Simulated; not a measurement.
Tuning one run: r2SCAN, BaIn2 (Imma), atoms displaced at random by about 0.04 Å along each cell vector, on 56 threads, Neoverse N1

All times were clocked for whole runs of the program, start-up included, one run at a time with no other job on the machine: an Arm Neoverse N1 node (56 of its 64 cores, memory capped at 64 GiB). Times and memory are rounded to two significant figures, and ratios are formed from the unrounded values. A row is a single run, so small differences between rows aren't established. Precision is the program's default, which can work at lower precision in parts of a run.

Commands are shown without the flags for output files and display.

The folder soft_1 holds one of the program's own sets of PAW files, generated with PBE and used with every functional where the input names it. For this functional the program regenerates the frozen cores at set-up.

| Quantity | Value |
| --- | --- |
| atoms | 6 |
| valence electrons | 72 |
| cell volume | 197.3 Å³ |
| cutoff | 800 eV |
| k mesh | 6×7×7 |
| k points solved | 148 |
| symmetry operations used (translations within a supercell counted) | 1 |
| plane waves at Γ | 10145 |
| dense FFT grid | 64×64×64 |
| bands at the start | 44 |
| spin | none |
| first density | superposed atoms |

Input used:

```yaml
crystal:
  lattice:
    - [-2.646995, 4.316176, 4.316372]
    - [2.646995, -4.316176, 4.316372]
    - [2.646995, 4.316176, -4.316372]
  atoms:
    - { symbol: Ba, position: [0.707395, 0.464621, 0.262310] }
    - { symbol: Ba, position: [0.303387, 0.547341, 0.757416] }
    - { symbol: In, position: [0.730046, 0.166553, 0.565370] }
    - { symbol: In, position: [0.272778, 0.844587, 0.432966] }
    - { symbol: In, position: [0.089087, 0.160818, 0.925573] }
    - { symbol: In, position: [0.909736, 0.842125, 0.068264] }
kpoints:
  mp_grid: { grid: [6, 7, 7] }
basis: { ecutwfc: 800 }
hamiltonian:
  xc: r2scan
  pseudopotentials: { paw: { folder: soft_1 } }
scf:
  occupations: { method: methfessel_paxton, width: 0.2 }
output: { forces: true, stress: true, eigenvalues: true }
```

Base command:

```bash
taskset -c 8-63 dft run input.yaml --backend cpu --max-ram 64GiB
```

Each row changes one flag of the command or one key of the input.

| change | wall time | against the base | SCF clock | outside it | bands at the start | SCF iterations | Hamiltonian applications | residual at close of the first SCF (eV) | CPU time | host memory (GiB) | remarks |
| --- | --- | --- | --- | --- | --- | --- | --- | --- | --- | --- | --- |
| none | 22 s | 1.0 | 21 s | 0.74 s | 44 | 9 | 153651 | 3e-8 | 19 min | 8.1 |  |
| scf.convergence: { dr2_threshold: 1.0e-4 } | 21 s | 0.97 | 21 s | 0.79 s | 44 | 7 | 148007 | 4e-6 | 19 min | 8.1 | SCF threshold loose for stress (1e-4 against 6e-10 eV); SCF threshold looser than the default (1e-4 against 1e-7 eV or less) |
| none (run again) | 22 s | 1.0 | 21 s | 0.76 s | 44 | 9 | 153651 | 3e-8 | 19 min | 8.1 |  |
| scf.n_extra_bands: 32 | 30 s | 1.4 | 29 s | 0.90 s | 68 | 9 | 227153 | 4e-8 | 26 min | 11 |  |

The SCF clock is the program's own. It runs from the start of the first SCF loop to the final result and holds forces, stress, later SCFs and response steps. Outside it lie start-up, exit and the set-up ahead of the first loop, which depends on the cell and the method.

«SCF threshold loose for stress (a against b)»: the program warns that its threshold a on the density residual is looser than the b that it advises where a stress is wanted. The warning is on the threshold set and not on the residual reached, which can lie below it; a run set to the advised value can need more iterations. «SCF threshold looser than the default»: the program warns that the typed threshold on the density residual is looser than its own for this run, and that the error in the forces grows as its square root.

Iterations aren't equal work: a pass can take more eigensolver sweeps or be solved again. The count of Hamiltonian applications to a band shows the eigensolver's work better.

The program warns of a typed threshold and leaves its default unwarned. The base closed at a density residual of 3e-8 eV, above the 6e-10 eV advised for a stress.

The repeat differs from the base by under 1 %; one repeat gives only a first idea of the noise.

Any of these changes can move the last digits, and in magnets or hard cases the state reached. These set the accuracy outright and can move results by much more, which the times don't show: scf.convergence: { dr2_threshold: 1.0e-4 }.

Task: What does the change «scf.eigensolver: { kind: davidson }» do to the time?

Result: The run took 33 s, 1.5 times the base, in 10 SCF iterations against 9. It counts 258045 Hamiltonian applications, against 153651. Remarks: band table 4.7 s. «band table a s»: behind the SCF the program solved its bands further for a band table, asked for or not, which took a s of the SCF clock (told where that is 5 % of it or more).
